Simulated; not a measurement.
Write the native input for the program that does the following.

```yaml
Task: single point
Functional: PBE
Potentials_or_basis: all-electron LAPW, scalar-relativistic
Cutoff: 90 eV (chosen from the basis error)
Basis_error_allowed: 0.001 eV/atom
k_mesh: 6 × 6 × 6
Occupations: gaussian, width 0.022 eV
Spin: no spin polarisation
```

The system is CsI.

```
Cs I
1.0
     4.56670    0.00000    0.00000
     0.00000    4.56670    0.00000
     0.00000    0.00000    4.56670
Cs I
1 1
Direct
  0.00000 0.00000 0.00000
  0.50000 0.50000 0.50000
```

These files were run (other wordings do the same):

input.yaml

```yaml
crystal:
  lattice:
    - [4.5667, 0.0, 0.0]
    - [0.0, 4.5667, 0.0]
    - [0.0, 0.0, 4.5667]
  atoms:
    - { symbol: Cs, position: [0.0, 0.0, 0.0] }
    - { symbol: I, position: [0.5, 0.5, 0.5] }
kpoints:
  mp_grid: { grid: [6, 6, 6] }
scf:
  occupations: { method: gaussian, width: 0.022 }
hamiltonian:
  xc: pbe
  pseudopotentials: { kind: all_electron, lapw: { basis_error: 0.001 } }
output:
  forces: true
  stress: true
  eigenvalues: true
```

Potentials or basis: all-electron LAPW, scalar-relativistic.

Command:

```sh
$ dft run input.yaml --threads 1 --pin off --max-ram 3072MiB --backend cpu --events-out ev --progress --plain --runs-dir out
```

It gave:

```json
{"Pressure": "0.8 GPa", "Band gap on the k mesh": "3.89 eV, indirect (least direct gap 3.97 eV)"}
```

Caveat: spin-orbit coupling is left out, which moves the levels of the heavy elements.

Wall time 4.4 s on 1 thread of Arm Neoverse V2 (shared host), peak memory 0.25 GiB.
